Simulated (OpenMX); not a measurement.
# Li2O (Fm-3m) in OpenMX: equation of state

Aim: energy against volume of Li2O in PBE, for its equilibrium volume and stiffness.

Everything below comes from runs of OpenMX 3.8.5. Logs are shortened: lines on timing, memory, paths and dates and some standing lists are left out, and cuts for length are marked.

## 1. The crystal as given

It takes space group Fm-3m (No. 225, cubic). Conventional cell: a = 4.654 Å, b = 4.654 Å, c = 4.654 Å, α = 90.00°, β = 90.00°, γ = 90.00°. O (site symmetry m-3m) has 8 Li at 2.02 Å as nearest neighbours. Around Li (site symmetry -43m) lie 4 O at 2.02 Å.

The cell comes from a database or a generator and needn't be the stable form of this composition.

## 2. Single point, PBE, 8.23 Å³/atom (volume scaled by 0.98)

The input, Li2O.dat:

```
System.CurrrentDirectory             ./
System.Name                          Li2O
DATA.PATH                            ./DFT_DATA13
level.of.stdout                      1
level.of.fileout                     0
Species.Number                       2
<Definition.of.Atomic.Species
  O   O6.0-s2p2d1            O_PBE13
  Li  Li8.0-s3p2             Li_PBE13
Definition.of.Atomic.Species>

Atoms.Number                         3
Atoms.SpeciesAndCoordinates.Unit     FRAC
<Atoms.SpeciesAndCoordinates
    1  O     0.0000000000    0.0000000000    0.0000000000   3.000  3.000
    2  Li    0.2500000000    0.2500000000    0.2500000000   1.500  1.500
    3  Li    0.7500000000    0.7500000000    0.7500000000   1.500  1.500
Atoms.SpeciesAndCoordinates>

Atoms.UnitVectors.Unit               Ang
<Atoms.UnitVectors
     0.0000000000    2.3112374390    2.3112374390
     2.3112374390    0.0000000000    2.3112374390
     2.3112374390    2.3112374390    0.0000000000
Atoms.UnitVectors>

scf.XcType                           GGA-PBE
scf.SpinPolarization                 off
scf.ElectronicTemperature            580.226
scf.maxIter                          100
scf.EigenvalueSolver                 band
scf.Kgrid                            11 11 11
scf.Mixing.Type                      rmm-diisk
scf.Init.Mixing.Weight               0.05
scf.Min.Mixing.Weight                0.001
scf.Max.Mixing.Weight                0.3
scf.Mixing.History                   25
scf.Mixing.StartPulay                8
scf.criterion                        1.0e-8
MD.Type                              nomd
scf.Ngrid                            32 32 32
scf.energycutoff                     400.0
```

Potentials or basis: OpenMX 2013 PBE set, O6.0-s2p2d1, Li8.0-s3p2, fixed grid of 32 × 32 × 32 points.

Run with:

```console
> openmx Li2O.dat -nt 1 > Li2O.std
```

Li2O.out:

```text
Required cutoff energy (Ryd) for 3D-grids = 397.3509
      Used cutoff energy (Ryd) for 3D-grids = 397.3509, 397.3509, 397.3509
  Num. of grids of a-, b-, and c-axes = 32, 32, 32

  Num.Grid1.    32
  Num.Grid2.    32
  Num.Grid3.    32

  Cell_Volume =    166.632685910231 (Bohr^3)
  GridVol     =      0.005085226010 (Bohr^3)
  Cell vectors (bohr) of the grid cell (gtv)
    gtv_a =  0.000000000000,  0.136487670445,  0.136487670445
    gtv_b =  0.136487670445,  0.000000000000,  0.136487670445
    gtv_c =  0.136487670445,  0.136487670445,  0.000000000000
    |gtv_a| =  0.193022714641
    |gtv_b| =  0.193022714641
    |gtv_c| =  0.193022714641

***********************************************************

***********************************************************
                  SCF history at MD= 1
***********************************************************

   SCF=   1  NormRD=  1.000000000000  Uele= -13.260200565803
   SCF=   2  NormRD=  1.802073948881  Uele= -13.158125529253
   SCF=   3  NormRD=  1.741187041759  Uele= -13.138914277607
   SCF=   4  NormRD=  0.874664180856  Uele= -12.865692489943
   SCF=   5  NormRD=  0.433472546895  Uele= -12.687369605600
   SCF=   6  NormRD=  0.331288374108  Uele= -12.616066317134
   SCF=   7  NormRD=  0.239069383234  Uele= -12.604076578087
   SCF=   8  NormRD=  0.167528601458  Uele= -12.598828271102
   SCF=   9  NormRD=  0.007973682629  Uele= -12.585193027331
   SCF=  10  NormRD=  0.008121524642  Uele= -12.580696925537
   SCF=  11  NormRD=  0.001029582641  Uele= -12.581663600323
   SCF=  12  NormRD=  0.000281728189  Uele= -12.582058892807
   SCF=  13  NormRD=  0.000005805044  Uele= -12.581970457858
   SCF=  14  NormRD=  0.000000951718  Uele= -12.581968707192
   SCF=  15  NormRD=  0.000000327128  Uele= -12.581968500285
   SCF=  16  NormRD=  0.000000052453  Uele= -12.581968405070
   SCF=  17  NormRD=  0.000000016754  Uele= -12.581968392353
   SCF=  18  NormRD=  0.000000000174  Uele= -12.581968386336

***********************************************************
        Total energy (Hartree) at MD = 1
***********************************************************

  Uele.        -12.581968386336

  Ukin.         25.758185863236
  UH0.        -534.696603263995
  UH1.           0.039695327344
  Una.         -20.441609815879
  Unl.          -8.998428448478
  Uxc0.         -3.869021029584
  Uxc1.         -3.869021029584
  Ucore.       514.677481961972
  Uhub.          0.000000000000
  Ucs.           0.000000000000
  Uzs.           0.000000000000
  Uzo.           0.000000000000
  Uef.           0.000000000000
  UvdW           0.000000000000
  Utot.        -31.399320434969

  Note:
[... 19 lines left out ...]
  (see also PRB 72, 045121(2005) for the energy contributions)

  Chemical potential (Hartree)      -0.312500000000

***********************************************************
           Eigenvalues (Hartree) of SCF KS-eq.
***********************************************************

   Chemical Potential (Hatree) =  -0.31250000000000
   Number of States            =  12.00000000000000
   Eigenvalues
              Up-spin           Down-spin

   kloop=0
   k1=  -0.45454 k2=  -0.45455 k3=  -0.45454

    1   -1.98596066385398  -1.98596066385398
    2   -1.98434321322836  -1.98434321322836
    3   -0.96483110349169  -0.96483110349169
    4   -0.50907802901962  -0.50907802901962
    5   -0.42161156952614  -0.42161156952614
    6   -0.42161148435278  -0.42161148435278
    7   -0.06808094481004  -0.06808094481004
    8   -0.01994648994609  -0.01994648994609
    9    0.03714497244557   0.03714497244557
   10    0.03714509152531   0.03714509152531
   11    0.25528069961341   0.25528069961341
   12    0.25528162037154   0.25528162037154
   13    0.59033499637228   0.59033499637228
   14    0.72718932139129   0.72718932139129
   [... 17 higher levels ...]

   kloop=1
   k1=  -0.45454 k2=  -0.45455 k3=  -0.36363

    1   -1.98670591438296  -1.98670591438296
    2   -1.98413227048612  -1.98413227048612
    3   -0.96492590263052  -0.96492590263052
    4   -0.50381740802999  -0.50381740802999
    5   -0.42551907444465  -0.42551907444465
    6   -0.42376983608275  -0.42376983608275
    7   -0.09102922762256  -0.09102922762256
    8   -0.00950694646048  -0.00950694646048
    9    0.04263219572066   0.04263219572066
   10    0.05834839323927   0.05834839323927
   11    0.22885112317093   0.22885112317093
   12    0.28311607506920   0.28311607506920
   13    0.56642296479377   0.56642296479377
   14    0.76338799759190   0.76338799759190
   [... 17 higher levels ...]

   [... 663 further k-points ...]

   kloop=665
   k1=   0.00000 k2=  -0.00000 k3=   0.00000

    1   -1.99619667935715  -1.99619667935715
    2   -1.98402373174618  -1.98402373174618
    3   -0.97281189519788  -0.97281189519788
    4   -0.40041346967408  -0.40041346967408
    5   -0.40016870287603  -0.40016870287603
    6   -0.40016868608044  -0.40016868608044
    7   -0.20642807591102  -0.20642807591102
    8    0.02584945547413   0.02584945547413
    9    0.02744102730583   0.02744102730583
   10    0.02744104223841   0.02744104223841
   11    0.42008420765894   0.42008420765894
   12    0.42320573670001   0.42320573670001
   13    0.42320574180729   0.42320574180729
   14    1.02488185016801   1.02488185016801
   [... 17 higher levels ...]

***********************************************************
                   Mulliken populations
***********************************************************

  Total spin moment (muB)   0.000000000

                    Up spin      Down spin     Sum           Diff
      1    O      3.306582855  3.306582855   6.613165710   0.000000000
      2   Li      1.346708572  1.346708572   2.693417145   0.000000000
      3   Li      1.346708573  1.346708573   2.693417145   0.000000000

 Sum of MulP: up   =     6.00000 down          =     6.00000
              total=    12.00000 ideal(neutral)=    12.00000

  Decomposed Mulliken populations

    1    O          Up spin      Down spin     Sum           Diff
            multiple
  s           0    0.911621463  0.911621463   1.823242927   0.000000000
   sum over m      0.911621463  0.911621463   1.823242927   0.000000000
  s           1   -0.000927180 -0.000927180  -0.001854359   0.000000000
   sum over m     -0.000927180 -0.000927180  -0.001854359   0.000000000
   sum over m+mul  0.910694284  0.910694284   1.821388567   0.000000000
  px          0    0.801039726  0.801039726   1.602079451   0.000000000
  py          0    0.801039665  0.801039665   1.602079331   0.000000000
  pz          0    0.801039654  0.801039654   1.602079308   0.000000000
   sum over m      2.403119045  2.403119045   4.806238090   0.000000000
  px          1   -0.002084616 -0.002084616  -0.004169232   0.000000000
  py          1   -0.002084593 -0.002084593  -0.004169185   0.000000000
  pz          1   -0.002084590 -0.002084590  -0.004169181   0.000000000
   sum over m     -0.006253799 -0.006253799  -0.012507597   0.000000000
   sum over m+mul  2.396865246  2.396865246   4.793730493   0.000000000
  d3z^2-r^2   0   -0.000451857 -0.000451857  -0.000903715   0.000000000
  dx^2-y^2    0   -0.000451859 -0.000451859  -0.000903717   0.000000000
  dxy         0   -0.000024319 -0.000024319  -0.000048639   0.000000000
  dxz         0   -0.000024320 -0.000024320  -0.000048639   0.000000000
  dyz         0   -0.000024320 -0.000024320  -0.000048640   0.000000000
   sum over m     -0.000976675 -0.000976675  -0.001953350   0.000000000
   sum over m+mul -0.000976675 -0.000976675  -0.001953350   0.000000000

    2   Li          Up spin      Down spin     Sum           Diff
            multiple
  s           0    0.999180068  0.999180068   1.998360136   0.000000000
   sum over m      0.999180068  0.999180068   1.998360136   0.000000000
  s           1    0.116917795  0.116917795   0.233835589   0.000000000
   sum over m      0.116917795  0.116917795   0.233835589   0.000000000
  s           2    0.021434325  0.021434325   0.042868650   0.000000000
   sum over m      0.021434325  0.021434325   0.042868650   0.000000000
   sum over m+mul  1.137532188  1.137532188   2.275064376   0.000000000
  px          0    0.044196341  0.044196341   0.088392682   0.000000000
  py          0    0.044196413  0.044196413   0.088392826   0.000000000
  pz          0    0.044196421  0.044196421   0.088392841   0.000000000
   sum over m      0.132589175  0.132589175   0.265178349   0.000000000
  px          1    0.025529011  0.025529011   0.051058023   0.000000000
  py          1    0.025529095  0.025529095   0.051058190   0.000000000
  pz          1    0.025529104  0.025529104   0.051058207   0.000000000
   sum over m      0.076587210  0.076587210   0.153174420   0.000000000
   sum over m+mul  0.209176385  0.209176385   0.418352769   0.000000000

    3   Li          Up spin      Down spin     Sum           Diff
            multiple
  s           0    0.999180068  0.999180068   1.998360136   0.000000000
   sum over m      0.999180068  0.999180068   1.998360136   0.000000000
  s           1    0.116917795  0.116917795   0.233835589   0.000000000
   sum over m      0.116917795  0.116917795   0.233835589   0.000000000
  s           2    0.021434325  0.021434325   0.042868650   0.000000000
   sum over m      0.021434325  0.021434325   0.042868650   0.000000000
   sum over m+mul  1.137532188  1.137532188   2.275064376   0.000000000
  px          0    0.044196341  0.044196341   0.088392682   0.000000000
  py          0    0.044196413  0.044196413   0.088392826   0.000000000
  pz          0    0.044196421  0.044196421   0.088392841   0.000000000
   sum over m      0.132589175  0.132589175   0.265178349   0.000000000
  px          1    0.025529011  0.025529011   0.051058023   0.000000000
  py          1    0.025529095  0.025529095   0.051058190   0.000000000
  pz          1    0.025529104  0.025529104   0.051058207   0.000000000
   sum over m      0.076587210  0.076587210   0.153174420   0.000000000
   sum over m+mul  0.209176385  0.209176385   0.418352769   0.000000000

***********************************************************
       xyz-coordinates (Ang) and forces (Hartree/Bohr)
***********************************************************

<coordinates.forces
  3
    1     O     0.00000   0.00000   0.00000  -0.000000000059  0.000000000000  0.000000000000
    2    Li     1.15562   1.15562   1.15562  -0.000001164305 -0.000001100191 -0.000015577855
    3    Li     3.46686   3.46686   3.46686   0.000001164367  0.000001100191  0.000015577855
coordinates.forces>

***********************************************************
       Fractional coordinates of the final structure
***********************************************************

     1      O     0.00000000000000   0.00000000000000   0.00000000000000
     2     Li     0.25000000000000   0.25000000000000   0.25000000000000
     3     Li     0.75000000000000   0.75000000000000   0.75000000000000
```

Wall time 2.8 min (1 thread of Arm Neoverse V1, shared host); peak memory 0.93 GiB.

What came out:

| Quantity | Value |
| --- | --- |
| Free energy | -854.4190 eV |
| Band gap on the k mesh | 5.15 eV, indirect (least direct gap 5.27 eV) |
| Mulliken charges | O -0.61; Li +0.31 e |

Caveat: Mulliken charges move with the basis; an odd mesh through Γ misses points on the zone boundary, where band edges often lie; the basis of atomic orbitals isn't converged, which shifts pressures, moduli and gaps.

## 3. Single point, PBE, 8.57 Å³/atom (volume scaled by 1.02)

Li2O.dat: that of step 2 with these lines changed.

```diff
@@ -21,5 +21,5 @@
 <Atoms.UnitVectors
-     0.0000000000    2.3112374390    2.3112374390
-     2.3112374390    0.0000000000    2.3112374390
-     2.3112374390    2.3112374390    0.0000000000
+     0.0000000000    2.3422644627    2.3422644627
+     2.3422644627    0.0000000000    2.3422644627
+     2.3422644627    2.3422644627    0.0000000000
 Atoms.UnitVectors>
```

Potentials or basis: OpenMX 2013 PBE set, O6.0-s2p2d1, Li8.0-s3p2, fixed grid of 32 × 32 × 32 points.

Run with:

```console
> openmx Li2O.dat -nt 1 > Li2O.std
```

Wall time 2.7 min (1 thread of Arm Neoverse V1, shared host); peak memory 0.9 GiB.

The run converged. Its results:

| Item | Value |
| --- | --- |
| Free energy | -854.4150 eV |
| Band gap on the k mesh | 4.92 eV, direct |
| Mulliken charges | O -0.61; Li +0.31 e |

Caveat: Mulliken charges move with the basis; an odd mesh through Γ misses points on the zone boundary, where band edges often lie; the basis of atomic orbitals isn't converged, which shifts pressures, moduli and gaps.

## 4. Single point, PBE, 8.06 Å³/atom (volume scaled by 0.96)

Li2O.dat: that of step 3 with these lines changed.

```diff
@@ -21,5 +21,5 @@
 <Atoms.UnitVectors
-     0.0000000000    2.3422644627    2.3422644627
-     2.3422644627    0.0000000000    2.3422644627
-     2.3422644627    2.3422644627    0.0000000000
+     0.0000000000    2.2954065487    2.2954065487
+     2.2954065487    0.0000000000    2.2954065487
+     2.2954065487    2.2954065487    0.0000000000
 Atoms.UnitVectors>
```

Run with:

```console
> openmx Li2O.dat -nt 1 > Li2O.std
```

It took 2.6 min on 1 thread of Arm Neoverse V1, shared host; peak memory 0.95 GiB.

Results (log left out):

| Quantity | Value |
| --- | --- |
| Free energy | -854.4128 eV |
| Band gap on the k mesh | 5.21 eV, indirect (least direct gap 5.46 eV) |
| Mulliken charges | O -0.61; Li +0.31 e |

Caveat: Mulliken charges move with the basis; an odd mesh through Γ misses points on the zone boundary, where band edges often lie; the basis of atomic orbitals isn't converged, which shifts pressures, moduli and gaps.

## 5. Single point, PBE, 8.73 Å³/atom (volume scaled by 1.04)

Li2O.dat: that of step 4 with these lines changed.

```diff
@@ -21,5 +21,5 @@
 <Atoms.UnitVectors
-     0.0000000000    2.2954065487    2.2954065487
-     2.2954065487    0.0000000000    2.2954065487
-     2.2954065487    2.2954065487    0.0000000000
+     0.0000000000    2.3574743983    2.3574743983
+     2.3574743983    0.0000000000    2.3574743983
+     2.3574743983    2.3574743983    0.0000000000
 Atoms.UnitVectors>
```

Run with:

```console
> openmx Li2O.dat -nt 1 > Li2O.std
```

Run time: 2.5 min. Hardware: 1 thread of Arm Neoverse V1, shared host; peak memory 0.87 GiB.

The run converged. Its results:

```
Free energy            : -854.4050 eV
Band gap on the k mesh : 4.76 eV, direct
Mulliken charges       : O -0.61; Li +0.31 e
```

Caveat: Mulliken charges move with the basis; an odd mesh through Γ misses points on the zone boundary, where band edges often lie; the basis of atomic orbitals isn't converged, which shifts pressures, moduli and gaps.

[end of part 1 of 2]
